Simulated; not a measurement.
## TiRh: the effect of functional

TiRh:

```
Rh Ti
1.0
     3.07310    0.00000    0.00000
     0.00000    3.07310    0.00000
     0.00000    0.00000    3.07310
Rh Ti
1 1
Cartesian
  0.0000 0.0000 0.0000
  1.5365 1.5365 1.5365
```

The cell comes from a database or a generator and needn't be the stable form of this composition.

The cell isn't the ideal one: volume scaled by 0.96.

Alike in all runs:

* Program: an electronic-structure code
* Task: single point
* Potentials or basis: built-in PAW
* k mesh: 9 × 9 × 9
* Occupations: fermi-dirac, width 0.05 eV
* Spin: no spin polarisation

| functional | cutoff | pressure (GPa) |
| --- | --- | --- |
| LDA | 420 eV (not typed: the program's choice for these potentials) | -5.8 |
| PBEsol | 420 eV (not typed: the program's choice for these potentials) | -0.3 |
| r2SCAN | 500 eV (not typed: the program's choice for these potentials) | ? |

Q: What does the run with functional r2SCAN give?

A: Pressure 3.7 GPa.

Caveats: the PAW data sets come from PBE, with cores solved anew for the run's functional, which leaves a small shift of forces and pressure.

Wall time of the runs with 2 atoms in the input: PBEsol single point, 1.9 s; LDA single point, 2.7 s; r2SCAN single point, 4.6 s. They ran on 2 threads of Intel Xeon at 2.5 GHz (Skylake/Cascade Lake). This isn't a like-for-like benchmark. The hosts were shared with other jobs. The program was a development build.
